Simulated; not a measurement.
All numbers below come from an electronic-structure code, DFT PBE, scalar-relativistic, plane waves, PAW. All cells share a 420 eV cutoff and Γ-centred k meshes spaced at most about 0.3 Å⁻¹ (about 0.25 or finer for metals, 2π included). No spin polarisation.

All energies are static (0 K, no zero-point motion).

Two forms of ZrAs₂ were relaxed alike.

A.

```yaml
crystal:
  lattice:
    - [6.84614, 0.00000, 0.00000]
    - [0.00000, 3.71781, 0.00000]
    - [0.00000, 0.00000, 9.12139]
  atoms:
    - { symbol: Zr, position: [0.77225, 0.75000, 0.83799] }
    - { symbol: Zr, position: [0.22775, 0.25000, 0.16201] }
    - { symbol: Zr, position: [0.72775, 0.25000, 0.33799] }
    - { symbol: Zr, position: [0.27225, 0.75000, 0.66201] }
    - { symbol: As, position: [0.91739, 0.75000, 0.14739] }
    - { symbol: As, position: [0.08261, 0.25000, 0.85261] }
    - { symbol: As, position: [0.58261, 0.25000, 0.64739] }
    - { symbol: As, position: [0.41739, 0.75000, 0.35261] }
    - { symbol: As, position: [0.88010, 0.75000, 0.54249] }
    - { symbol: As, position: [0.11990, 0.25000, 0.45751] }
    - { symbol: As, position: [0.61990, 0.25000, 0.04249] }
    - { symbol: As, position: [0.38010, 0.75000, 0.95751] }
```

B.

```yaml
crystal:
  lattice:
    - [-1.88064, 1.88064, 8.30596]
    - [1.88064, -1.88064, 8.30596]
    - [1.88064, 1.88064, -8.30596]
  atoms:
    - { symbol: Zr, position: [0.63710, 0.63710, 0.00000] }
    - { symbol: Zr, position: [0.36290, 0.36290, 0.00000] }
    - { symbol: As, position: [0.19263, 0.19263, 0.00000] }
    - { symbol: As, position: [0.80737, 0.80737, 0.00000] }
    - { symbol: As, position: [0.50000, 0.00000, 0.50000] }
    - { symbol: As, position: [0.00000, 0.50000, 0.50000] }
```

Question: Which is lower in energy, and by how much?

Answer: A is lower, by 88 meV/atom. A has space group Pnma (No. 62), 19.3 Å³/atom and no gap on its mesh; B has space group I4/mmm (No. 139), 19.6 Å³/atom and no gap. Counting As atoms around Zr (those within 1.25 times the shortest such distance or 1.15 times the sum of covalent radii), A and B both have Zr 9. A holds As–As chains (shortest 2.60 Å); in B the shortest As–As distance is 2.66 Å, near bonding range too. Origin: A, reached from a cell as deposited in COD, among other starts; B, invented.

Cells relaxed within their symmetry can be saddle points.
